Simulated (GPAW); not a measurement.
Set up this calculation in GPAW 26.7.0, as an ASE script.

```
Task                : single point
Functional          : LDA
Potentials or basis : the program's PAW data sets (release 1.2.1) made for this functional
Cutoff              : 600 eV
Basis               : pw
k mesh              : 8 × 8 × 8
Occupations         : fermi-dirac, width 0.05 eV
Spin                : no spin polarisation
Hubbard terms       : Ta d U = 4.5 eV
Maxiter             : 120
Convergence         : default
```

The structure of TaC lies in POSCAR:

```
TaC
1.0
    0.0000000000      2.2230000000      2.2230000000
    2.2230000000      0.0000000000      2.2230000000
    2.2230000000      2.2230000000      0.0000000000
Ta C
1 1
Direct
    0.0000000000      0.0000000000      0.0000000000
    0.5000000000      0.5000000000      0.5000000000
```

One way to write it, as run:

run.py

```python
from ase.dft.bandgap import bandgap
from ase.io import read, write
from ase.units import GPa
from gpaw import GPAW, PW

atoms = read('POSCAR')

calc = GPAW(mode=PW(600),
            xc='LDA',
            kpts={'size': (8, 8, 8), 'gamma': True},
            occupations={'name': 'fermi-dirac', 'width': 0.05},
            setups={'Ta': ':d,4.5'},
            nbands=19,
            maxiter=120,
            txt='gpaw.txt')
atoms.calc = calc
energy = atoms.get_potential_energy()
forces = atoms.get_forces()
stress = atoms.get_stress()
calc.write('gs.gpw')
write('result.traj', atoms)
print(f'Energy: {energy:.6f} eV')
print('Forces (eV/A):')
print(forces.round(4))
print('Stress (GPa):', (stress / GPa).round(3))
print('Fermi level:', round(calc.get_fermi_level(), 4), 'eV')
print(f'Gap: {bandgap(calc)[0]:.4f} eV, direct: {bandgap(calc, direct=True)[0]:.4f} eV')
```

Potentials or basis: the program's PAW data sets (release 1.2.1) made for this functional, pw.

Run with:

```bash
$ OMP_NUM_THREADS=1 python run.py
```

It gave:

The pressure is 3.0 GPa. The band gap on the k mesh is none (metal or under the smearing width).

Caveat: the cutoff is short for stress and forces, so pressures can be off by a GPa or more; U without spin polarisation on a metal has little footing; the U is typed as a test and isn't derived for this compound.

Wall time 8.8 s on 1 thread of Arm Neoverse V2, with other jobs on the host, peak memory 0.14 GiB.
